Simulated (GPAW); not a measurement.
# KCl (Sylvite) (Fm-3m) in GPAW: notebook, part 2 of 3

GPAW 26.7.0. The steps go on from the part before.

### 4 Equation of state, optB88-vdW

run.py

```python
from ase.eos import EquationOfState
from ase.io import Trajectory, read
from ase.units import GPa
from gpaw import GPAW, PW

atoms = read('POSCAR')

traj = Trajectory('eos.traj', 'w')
volumes, energies = [], []
for x in [0.94, 0.96, 0.98, 1.0, 1.02, 1.04, 1.06]:
    a = atoms.copy()
    a.set_cell(atoms.cell * x**(1 / 3), scale_atoms=True)
    calc = GPAW(mode=PW(600),
                xc={'name': 'optB88-vdW', 'backend': 'libvdwxc'},
                kpts={'size': (7, 7, 7), 'gamma': True},
                occupations={'name': 'fermi-dirac', 'width': 0.05},
                nbands=16,
                convergence={'density': 1e-05, 'energy': 1e-05},
                maxiter=150,
                legacy_gpaw=True,
                txt=f'eos-{x:.2f}.txt')
    a.calc = calc
    energies.append(a.get_potential_energy(force_consistent=True))
    volumes.append(a.get_volume())
    calc.write(f'eos-{x:.2f}.gpw')
    traj.write(a)
    print(f'{x:.2f} {volumes[-1]:10.4f} A^3 {energies[-1]:14.6f} eV', flush=True)

v0, e0, B = EquationOfState(volumes, energies, eos='birchmurnaghan').fit()
print(f'V0 = {v0:.4f} A^3, E0 = {e0:.6f} eV, B0 = {B / GPa:.2f} GPa')
```

POSCAR

```
KCl
1.0
    0.0000000000      3.1464700000      3.1464700000
    3.1464700000      0.0000000000      3.1464700000
    3.1464700000      3.1464700000      0.0000000000
K Cl
1 1
Direct
    0.0000000000      0.0000000000      0.0000000000
    0.5000000000      0.5000000000      0.5000000000
```

Launch:

```bash
> OMP_NUM_THREADS=1 python run.py
```

It took 64 s on 1 thread of Intel Xeon Platinum 8488C (Sapphire Rapids), shared host; peak memory 0.22 GiB.

It converged, with:

| Item | Value |
| --- | --- |
| Equilibrium volume | 30.56 Å³/atom (rough: see the caveat) |
| Bulk modulus | 18.6 GPa (rough) |

Energy against volume, from the lowest point:
```
volume (Å³/atom)  energy (meV/atom)
          29.282               3.11
          29.905               0.73
          30.528               0.00
          31.151               0.50
          31.774               2.65
          32.397               6.12
          33.020              10.77
```

Caveat: the fit is doubtful: noisy points or a state that changes with volume; the PAW data sets were made with another functional, which shifts forces and pressure a little.

### 5 Band structure, PBE

run.py

```python
from ase.dft.bandgap import bandgap
from ase.io import read, write
from gpaw import GPAW

atoms = read('POSCAR')

calc = GPAW(mode='fd',
            h=0.16,
            xc='PBE',
            kpts={'size': (7, 7, 7), 'gamma': True},
            occupations={'name': 'fermi-dirac', 'width': 0.05},
            nbands=16,
            convergence={'density': 1e-05, 'energy': 1e-05},
            maxiter=150,
            txt='gpaw.txt')
atoms.calc = calc
energy = atoms.get_potential_energy()
forces = atoms.get_forces()
calc.write('gs.gpw')
write('result.traj', atoms)
print(f'Energy: {energy:.6f} eV')
print('Forces (eV/A):')
print(forces.round(4))
print('Fermi level:', round(calc.get_fermi_level(), 4), 'eV')
print(f'Gap: {bandgap(calc)[0]:.4f} eV, direct: {bandgap(calc, direct=True)[0]:.4f} eV')

path = atoms.cell.bandpath('GXWKGLUWLK,UX', npoints=100, eps=1e-4)
bs_calc = calc.fixed_density(kpts=path, symmetry='off', nbands=29,
                             convergence={'bands': 'CBM+6.0', 'eigenstates': 1e-6}, txt='bands.txt')
bs = bs_calc.band_structure()
bs.write('bs.json')
print(f'Gap on the path: {bandgap(bs_calc)[0]:.4f} eV')
```

POSCAR is that of step 4.

Potentials or basis: GPAW PAW data sets (gpaw-data 1.2.1), fd.

Launch:

```bash
> OMP_NUM_THREADS=1 python run.py
```

gpaw.txt:

```text
__  _  _
 | _ |_)|_||  |
 |__||  | ||/\| - 26.7.0

Input parameters:
  mode=FD(),
  convergence={'density': 1e-05, 'energy': 1e-05},
  h=0.16,
  kpts=MonkhorstPack(size=(7, 7, 7), gamma=True),
  maxiter=150,
  nbands=16,
  occupations=Occupations(name='fermi-dirac', width=0.05),
  xc=XC(name='PBE')

Diagonalizing LCAO Hamiltonian
Converting LCAO to fd mode

                 Cl

       K

Atoms  # Å, Bohr magnetons
|   | symbol |        x |        y |        z |    initial magnetic moments |
|---|--------|----------|----------|----------|-----------------------------|
| 0 |      K | 0.000000 | 0.000000 | 0.000000 | ( 0.0000,  0.0000,  0.0000) |
| 1 |     Cl | 3.146470 | 3.146470 | 3.146470 | ( 0.0000,  0.0000,  0.0000) |

Unit cell  # Å
| periodic |        x |        y |        z |  lengths |    angles |
|----------|----------|----------|----------|----------|-----------|
|      yes | 0.000000 | 3.146470 | 3.146470 | 4.449781 | 60.000000 |
|      yes | 3.146470 | 0.000000 | 3.146470 | 4.449781 | 60.000000 |
|      yes | 3.146470 | 3.146470 | 0.000000 | 4.449781 | 60.000000 |

Number of symmetries: 48
Symmetry operations  # r_c * U_cc + t_c -> r_c
|    | kind |            matrix            |
|----|------|------------------------------|
|  0 |  σ   |  1, 0, 0,  1, 0,-1,  1,-1, 0 |
|  1 |  C2  |  1, 0, 0,  1,-1, 0,  1, 0,-1 |
|  2 |  E   |  1, 0, 0,  0, 1, 0,  0, 0, 1 |
|  3 |  σ   |  1, 0, 0,  0, 0, 1,  0, 1, 0 |
|  4 |  C4  |  1, 0,-1,  1, 0, 0,  1,-1, 0 |
|  5 |  S6  |  1, 0,-1,  1,-1, 0,  1, 0, 0 |
|  6 |  σ   |  1, 0,-1,  0, 1,-1,  0, 0,-1 |
|  7 |  C3  |  1, 0,-1,  0, 0,-1,  0, 1,-1 |
|  8 |  S6  |  1,-1, 0,  1, 0, 0,  1, 0,-1 |
|  9 |  C4  |  1,-1, 0,  1, 0,-1,  1, 0, 0 |
| 10 |  C3  |  1,-1, 0,  0,-1, 1,  0,-1, 0 |
| 11 |  σ   |  1,-1, 0,  0,-1, 0,  0,-1, 1 |
| 12 |  σ   |  0, 1, 0,  1, 0, 0,  0, 0, 1 |
| 13 |  C4  |  0, 1, 0,  0, 1,-1, -1, 1, 0 |
| 14 |  C3  |  0, 1, 0,  0, 0, 1,  1, 0, 0 |
| 15 |  S6  |  0, 1, 0, -1, 1, 0,  0, 1,-1 |
| 16 |  C2  |  0, 1,-1,  1, 0,-1,  0, 0,-1 |
| 17 |  σ   |  0, 1,-1,  0, 1, 0, -1, 1, 0 |
| 18 |  S4  |  0, 1,-1,  0, 0,-1,  1, 0,-1 |
| 19 |  C4  |  0, 1,-1, -1, 1, 0,  0, 1, 0 |
| 20 |  C3  |  0, 0, 1,  1, 0, 0,  0, 1, 0 |
| 21 |  σ   |  0, 0, 1,  0, 1, 0,  1, 0, 0 |
| 22 |  S6  |  0, 0, 1,  0,-1, 1, -1, 0, 1 |
| 23 |  C4  |  0, 0, 1, -1, 0, 1,  0,-1, 1 |
| 24 |  S4  |  0, 0,-1,  1, 0,-1,  0, 1,-1 |
| 25 |  C3  |  0, 0,-1,  0, 1,-1,  1, 0,-1 |
| 26 |  C2  |  0, 0,-1,  0,-1, 0, -1, 0, 0 |
| 27 |  S6  |  0, 0,-1, -1, 0, 0,  0,-1, 0 |
| 28 |  S4  |  0,-1, 1,  1,-1, 0,  0,-1, 0 |
[... 94 lines left out ...]
    charge:  0.0  # [|e|]
    compensation charges:
      type: gauss
      rc: 0.25  # [Å]
      lmax: 2
    cutoffs:
      filter: 1.40  # [Å]
      core: 1.49  # [Å]
    projectors
    | kind |    occ | energy [eV] | rcut [Å] |
    |------|--------|-------------|----------|
    |   3s |  2.000 |     -20.689 |    0.794 |
    |   3p |  5.000 |      -8.594 |    0.794 |
    |    s |        |       6.523 |    0.794 |
    |    p |        |      18.617 |    0.794 |
    |    d |        |       0.000 |    0.794 |

    Using partial waves for Cl as LCAO basis

Reference energy: -28937.202614  # eV

eigensolver:
  PPCG
  Converge bands: occupied
  niter=2

density mixing:
  MSR1-Mixer
  Pratt-step length: 0.05
  Maximum mixing coefficient: 0.75
  Old densities: 10
  SVD Regularization: 0.005
  Good broyden scale: 1.0
  Trust region scale: 1.0
  Backstep threshold: 4.0
  History deletion threshold: 6.0
  Fourier metric: weight=20.0, sigma=0.015

occupation numbers:
  Fermi-Dirac:
    width: 0.0500  # eV

FastPoissonSolver using
    Stencil: 12*3+1=37 point O(h^6) finite-difference Laplacian
    FFT axes: [np.int64(0), np.int64(1), np.int64(2)]
    FST axes: []

xc functional:
  name: PBE with 2 nearest neighbor stencil
interpolation: tri-quintic # 5. degree polynomial

convergence criteria:
- Maximum integral of absolute [dens]ity change: 1e-05 electrons / valence electron
- Maximum [total energy] change in last 3 cyles: 1e-05 eV / valence electron
- Maximum integral of absolute [eigenst]ate change: 4e-08 eV^2 / valence electron
maximum number of iterations: 150

SCF iterations
|iter     | |      energy | eigst |  dens |
|---------|-|-------------|-------|-------|
|iter:   1| |   -7.122830 | +0.19 |       |
|iter:   2| |   -7.096552 | -1.24 | -1.28 |
|iter:   3| |   -6.943431 | -1.39 | -1.32 |
|iter:   4| |   -6.949345 | -2.40 | -1.73 |
|iter:   5| |   -6.951867 | -3.22 | -2.14 |
|iter:   6| |   -6.952051 | -4.27 | -2.86 |
|iter:   7| |   -6.952066 | -5.20 | -3.49 |
|iter:   8| |   -6.952066c| -6.12 | -4.16 |
|iter:   9| |   -6.952066c| -7.03 | -4.96 |
|iter:  10| |   -6.952067c| -7.63c| -5.42c|

Converged in 10 steps
Energy contributions relative to reference atoms: (reference = -28937.202614)

Energy contributions:
  Kinetic:           3.972569
  Coulomb:          -3.426738
  Zero:             -0.460768
  External:          0.000000
  Xc:               -7.037130
  Entropy:          -0.000000
  Spinorbit:         0.000000
  ----------------------------
  Free energy:      -6.952067
  Extrapolated:     -6.952067

dipole moment: (-22.928967, -22.928967, -22.928967)  # |e|*Ang

Fermi level: 1.680
Eigenvalues  # (at kpt = [0.000, 0.000, 0.000])
| band index |      eig [eV] | occ [0-2] |
|------------|---------------|-----------|
|          0 |       -27.496 |     2.000 |
|          1 |       -12.446 |     2.000 |
|          2 |       -10.990 |     2.000 |
|          3 |       -10.990 |     2.000 |
|          4 |       -10.989 |     2.000 |
|          5 |        -0.329 |     2.000 |
[... 8 lines left out ...]
|         14 |        12.648 |     0.000 |
|         15 |        17.457 |     0.000 |

Gap: 5.191 eV
Transition (v -> c):
  (s=0, k=0, n=7, [0.00, 0.00, 0.00]) -> (s=0, k=0, n=8, [0.00, 0.00, 0.00])
No difference between direct/indirect transitions

Forces  # eV/Ang
|       x |       y |        z |
|---------|---------|----------|
| 0.00000 | 0.00000 | -0.00000 |  # K    0
| 0.00000 | 0.00000 |  0.00000 |  # Cl   1

# Writing to gs.gpw (mode='')
```

stdout:

```text
Energy: -6.952067 eV
Forces (eV/A):
[[ 0.  0. -0.]
 [ 0.  0.  0.]]
Fermi level: 1.68 eV
Gap: 5.1907 eV, direct: 5.1907 eV
Gap on the path: 5.1907 eV
```

bands.txt:

```text
Diagonalizing LCAO Hamiltonian
Converting LCAO to fd mode
convergence criteria:
- Maximum integral of absolute [eigenst]ate change: 1e-06 eV^2 / valence electron
maximum number of iterations: 150

SCF iterations
|iter     | |      energy | eigst |  dens |
|---------|-|-------------|-------|-------|
|iter:   1| |             | +0.99 |       |
[... 112 lines left out ...]
         [0.375     , 0.375     , 0.75      ],
         [0.625     , 0.25      , 0.625     ],
         [0.60416667, 0.20833333, 0.60416667],
         [0.58333333, 0.16666667, 0.58333333],
         [0.5625    , 0.125     , 0.5625    ],
         [0.54166667, 0.08333333, 0.54166667],
         [0.52083333, 0.04166667, 0.52083333],
         [0.5       , 0.        , 0.5       ]])),
  maxiter=150,
  nbands=29,
  occupations=Occupations(name='fermi-dirac', width=0.05),
  symmetry=Symmetry(point_group=False, time_reversal=False),
  xc=XC(name='PBE')
```

Run time: 5.2 min. Hardware: 1 thread of Intel Xeon Platinum 8488C (Sapphire Rapids), shared host; peak memory 1 GiB.

Results:

```yaml
Free_energy: -6.9521 eV
Band_gap_on_the_k_mesh: 5.19 eV, direct
Band_gap_along_the_path: 5.19 eV, direct
```

Levels at the corners of the path, in eV from the valence-band top:
```
point  band 5  band 6  band 7  band 8  band 9  band 10  band 11  band 12
    Γ  -10.66    0.00    0.00    0.00    5.19     8.35     8.35     8.35
    X  -10.72   -0.66   -0.22   -0.22    6.53     8.34    10.06    10.15
    W  -10.57   -0.49   -0.47   -0.47    8.02     8.02     9.44     9.83
    K  -10.61   -0.56   -0.55   -0.29    7.27     9.06     9.30    10.04
    Γ  -10.66    0.00    0.00    0.00    5.19     8.35     8.35     8.35
    L  -10.42   -1.05   -0.32   -0.32    7.57     8.60    10.46    10.46
    U  -10.61   -0.56   -0.55   -0.29    7.27     9.06     9.30    10.04
    W  -10.57   -0.49   -0.47   -0.47    8.02     8.02     9.44     9.83
    L  -10.42   -1.05   -0.32   -0.32    7.57     8.60    10.46    10.46
    K  -10.61   -0.56   -0.55   -0.29    7.27     9.06     9.30    10.04
    U  -10.61   -0.56   -0.55   -0.29    7.27     9.06     9.30    10.04
    X  -10.72   -0.66   -0.22   -0.22    6.53     8.34    10.06    10.15
```

Caveat: the real-space grid adds noise to forces.

### 6 Band structure, r2SCAN

run.py, as its differences from that of step 5:

```diff
@@ -2,9 +2,9 @@
 from ase.io import read, write
-from gpaw import GPAW
+from ase.units import GPa
+from gpaw import GPAW, PW
 
-atoms = read('POSCAR')
+atoms = read('KCl.cif')
 
-calc = GPAW(mode='fd',
-            h=0.16,
-            xc='PBE',
+calc = GPAW(mode=PW(600),
+            xc='MGGA_X_R2SCAN+MGGA_C_R2SCAN',
             kpts={'size': (7, 7, 7), 'gamma': True},
@@ -18,2 +18,3 @@
 forces = atoms.get_forces()
+stress = atoms.get_stress()
 calc.write('gs.gpw')
@@ -23,2 +24,3 @@
 print(forces.round(4))
+print('Stress (GPa):', (stress / GPa).round(3))
 print('Fermi level:', round(calc.get_fermi_level(), 4), 'eV')
@@ -26,3 +28,3 @@
 
-path = atoms.cell.bandpath('GXWKGLUWLK,UX', npoints=100, eps=1e-4)
+path = atoms.cell.bandpath('GXWKGLUWLK,UX', npoints=60, eps=1e-4)
 bs_calc = calc.fixed_density(kpts=path, symmetry='off', nbands=29,
```

KCl.cif

```cif
data_KCl
_cell_length_a 4.44978055
_cell_length_b 4.44978055
_cell_length_c 4.44978055
_cell_angle_alpha 60.00000000
_cell_angle_beta 60.00000000
_cell_angle_gamma 60.00000000
_space_group_name_H-M_alt 'P1'
_space_group_name_Hall 'P 1'
_space_group_IT_number 1
loop_
_space_group_symop_operation_xyz
'x,y,z'
loop_
_atom_site_label
_atom_site_type_symbol
_atom_site_symmetry_multiplicity
_atom_site_Wyckoff_symbol
_atom_site_fract_x
_atom_site_fract_y
_atom_site_fract_z
_atom_site_occupancy
K1 K 1 a 0.0000000000 0.0000000000 0.0000000000 1
Cl1 Cl 1 a 0.5000000000 0.5000000000 0.5000000000 1
```

Potentials or basis: GPAW PAW data sets (gpaw-data 1.2.1), pw.

Launch:

```bash
> OMP_NUM_THREADS=1 python run.py
```

gpaw.txt:

```text
__  _  _
 | _ |_)|_||  |
 |__||  | ||/\| - 26.7.0

Input parameters:
  mode=PW(ecut=600.0),
  convergence={'density': 1e-05, 'energy': 1e-05},
  kpts=MonkhorstPack(size=(7, 7, 7), gamma=True),
  maxiter=150,
  nbands=16,
  occupations=Occupations(name='fermi-dirac', width=0.05),
  xc=XC(name='MGGA_X_R2SCAN+MGGA_C_R2SCAN')

Diagonalizing LCAO Hamiltonian
Converting LCAO to pw mode

                    Cl

       K

Atoms  # Å, Bohr magnetons
|   | symbol |        x |        y |        z |    initial magnetic moments |
|---|--------|----------|----------|----------|-----------------------------|
| 0 |      K | 0.000000 | 0.000000 | 0.000000 | ( 0.0000,  0.0000,  0.0000) |
| 1 |     Cl | 4.449781 | 2.569082 | 1.816615 | ( 0.0000,  0.0000,  0.0000) |

Unit cell  # Å
| periodic |        x |        y |        z |  lengths |    angles |
|----------|----------|----------|----------|----------|-----------|
|      yes | 4.449781 | 0.000000 | 0.000000 | 4.449781 | 60.000000 |
|      yes | 2.224890 | 3.853623 | 0.000000 | 4.449781 | 60.000000 |
|      yes | 2.224890 | 1.284541 | 3.633231 | 4.449781 | 60.000000 |

Number of symmetries: 48
Symmetry operations  # r_c * U_cc + t_c -> r_c
|    | kind |            matrix            |
|----|------|------------------------------|
|  0 |  σ   |  1, 0, 0,  1, 0,-1,  1,-1, 0 |
|  1 |  C2  |  1, 0, 0,  1,-1, 0,  1, 0,-1 |
|  2 |  E   |  1, 0, 0,  0, 1, 0,  0, 0, 1 |
|  3 |  σ   |  1, 0, 0,  0, 0, 1,  0, 1, 0 |
|  4 |  C4  |  1, 0,-1,  1, 0, 0,  1,-1, 0 |
|  5 |  S6  |  1, 0,-1,  1,-1, 0,  1, 0, 0 |
|  6 |  σ   |  1, 0,-1,  0, 1,-1,  0, 0,-1 |
|  7 |  C3  |  1, 0,-1,  0, 0,-1,  0, 1,-1 |
[... 169 lines left out ...]
maximum number of iterations: 150

SCF iterations
|iter     | |      energy | eigst |  dens |
|---------|-|-------------|-------|-------|
|iter:   1| |  -21.039729 | -0.05 |       |
|iter:   2| |  -16.415123 | -1.40 | -1.31 |
|iter:   3| |  -16.361902 | -1.44 | -1.29 |
|iter:   4| |  -16.308076 | -2.84 | -1.43 |
|iter:   5| |  -16.285411 | -2.53 | -1.59 |
|iter:   6| |  -16.284695 | -4.06 | -2.40 |
|iter:   7| |  -16.284612 | -4.74 | -2.72 |
|iter:   8| |  -16.284610c| -6.50 | -3.60 |
|iter:   9| |  -16.284609c| -7.01 | -4.01 |
|iter:  10| |  -16.284609c| -7.76c| -4.93 |
|iter:  11| |  -16.284609c| -8.55c| -5.83c|

Converged in 11 steps
Energy contributions relative to reference atoms: (reference = -28937.202614)

Energy contributions:
  Kinetic:          -4.444005
  Coulomb:           5.025333
  Zero:             -0.818398
  External:          0.000000
  Xc:              -16.047538
  Entropy:          -0.000000
  Spinorbit:         0.000000
  ----------------------------
  Free energy:     -16.284609
  Extrapolated:    -16.284609

dipole moment: (-32.462793, -18.742402, -13.252880)  # |e|*Ang

Fermi level: 0.831
Eigenvalues  # (at kpt = [0.000, 0.000, 0.000])
| band index |      eig [eV] | occ [0-2] |
|------------|---------------|-----------|
|          0 |       -28.959 |     2.000 |
|          1 |       -13.419 |     2.000 |
|          2 |       -11.678 |     2.000 |
|          3 |       -11.678 |     2.000 |
|          4 |       -11.678 |     2.000 |
|          5 |        -0.754 |     2.000 |
[... 8 lines left out ...]
|         14 |        12.616 |     0.000 |
|         15 |        16.034 |     0.000 |

Gap: 5.831 eV
Transition (v -> c):
  (s=0, k=0, n=7, [0.00, 0.00, 0.00]) -> (s=0, k=0, n=8, [0.00, 0.00, 0.00])
No difference between direct/indirect transitions

Forces  # eV/Ang
|        x |        y |       z |
|----------|----------|---------|
| -0.00000 |  0.00000 | 0.00000 |  # K    0
|  0.00000 | -0.00000 | 0.00000 |  # Cl   1

Stress tensor  # eV/Ang^3
|         x |         y |         z |
|-----------|-----------|-----------|
|  0.000658 | -0.000000 | -0.000000 |
| -0.000000 |  0.000658 |  0.000000 |
| -0.000000 | -0.000000 |  0.000658 |

# Writing to gs.gpw (mode='')
```

Run time: 2.1 min. Hardware: 1 thread of Intel Xeon Platinum 8488C (Sapphire Rapids), shared host; peak memory 0.33 GiB.

Results:

```yaml
Free_energy: -16.2846 eV
Pressure: -0.1 GPa
Band_gap_on_the_k_mesh: 5.83 eV, direct
Band_gap_along_the_path: 5.83 eV, direct
```

Levels at the corners of the path, in eV from the valence-band top:
| point | band 4 | band 5 | band 6 | band 7 | band 8 | band 9 | band 10 | band 11 | band 12 | band 13 |
| --- | --- | --- | --- | --- | --- | --- | --- | --- | --- | --- |
| Γ | -10.92 | -10.92 | 0.00 | 0.00 | 0.00 | 5.83 | 9.01 | 9.01 | 9.01 | 10.02 |
| X | -10.98 | -10.98 | -0.67 | -0.23 | -0.23 | 7.03 | 9.20 | 10.68 | 11.02 | 11.48 |
| W | -11.02 | -10.84 | -0.48 | -0.48 | -0.48 | 8.58 | 8.58 | 10.34 | 10.70 | 12.40 |
| K | -10.96 | -10.88 | -0.57 | -0.55 | -0.29 | 7.80 | 9.65 | 10.18 | 10.93 | 11.71 |
| Γ | -10.92 | -10.92 | 0.00 | 0.00 | 0.00 | 5.83 | 9.01 | 9.01 | 9.01 | 10.02 |
| L | -10.93 | -10.71 | -1.04 | -0.32 | -0.32 | 8.11 | 9.24 | 11.26 | 11.26 | 12.08 |
| U | -10.96 | -10.88 | -0.57 | -0.55 | -0.29 | 7.80 | 9.65 | 10.18 | 10.93 | 11.71 |
| W | -11.02 | -10.84 | -0.48 | -0.48 | -0.48 | 8.58 | 8.58 | 10.34 | 10.70 | 12.40 |
| L | -10.93 | -10.71 | -1.04 | -0.32 | -0.32 | 8.11 | 9.24 | 11.26 | 11.26 | 12.08 |
| K | -10.96 | -10.88 | -0.57 | -0.55 | -0.29 | 7.80 | 9.65 | 10.18 | 10.93 | 11.71 |
| U | -10.96 | -10.88 | -0.57 | -0.55 | -0.29 | 7.80 | 9.65 | 10.18 | 10.93 | 11.71 |
| X | -10.98 | -10.98 | -0.67 | -0.23 | -0.23 | 7.03 | 9.20 | 10.68 | 11.02 | 11.48 |

Caveat: the PAW data sets were made with another functional, which shifts forces and pressure a little.

### 7 Equation of state, r2SCAN

run.py

```python
from ase.eos import EquationOfState
from ase.io import Trajectory, read
from ase.units import GPa
from gpaw import GPAW, PW

atoms = read('POSCAR')

traj = Trajectory('eos.traj', 'w')
volumes, energies = [], []
for x in [0.94, 0.96, 0.98, 1.0, 1.02, 1.04, 1.06]:
    a = atoms.copy()
    a.set_cell(atoms.cell * x**(1 / 3), scale_atoms=True)
    calc = GPAW(mode=PW(600),
                xc='MGGA_X_R2SCAN+MGGA_C_R2SCAN',
                kpts={'size': (7, 7, 7), 'gamma': True},
                occupations={'name': 'fermi-dirac', 'width': 0.05},
                nbands=16,
                convergence={'density': 1e-05, 'energy': 1e-05},
                maxiter=150,
                txt=f'eos-{x:.2f}.txt')
    a.calc = calc
    energies.append(a.get_potential_energy(force_consistent=True))
    volumes.append(a.get_volume())
    p = -a.get_stress()[:3].mean() / GPa
    calc.write(f'eos-{x:.2f}.gpw')
    traj.write(a)
    print(f'{x:.2f} {volumes[-1]:10.4f} A^3 {energies[-1]:14.6f} eV {p:9.3f} GPa', flush=True)

v0, e0, B = EquationOfState(volumes, energies, eos='birchmurnaghan').fit()
print(f'V0 = {v0:.4f} A^3, E0 = {e0:.6f} eV, B0 = {B / GPa:.2f} GPa')
```

POSCAR is that of step 5.

Launch:

```bash
> OMP_NUM_THREADS=1 python run.py
```

It took 3.4 min on 1 thread of Intel Xeon Platinum 8488C (Sapphire Rapids), shared host; peak memory 0.59 GiB.

The run converged. Its results:

```yaml
Equilibrium_volume: "31.10 Å³/atom (rough: see the caveat)"
Bulk_modulus: 19.2 GPa (rough)
```

Energy against volume, from the lowest point:
| volume (Å³/atom) | energy (meV/atom) |
| --- | --- |
| 29.282 | 7.22 |
| 29.905 | 2.97 |
| 30.528 | 0.63 |
| 31.151 | 0.00 |
| 31.774 | 0.81 |
| 32.397 | 2.94 |
| 33.020 | 6.22 |

Caveat: the PAW data sets were made with another functional, which shifts forces and pressure a little.

[end of part 2 of 3]
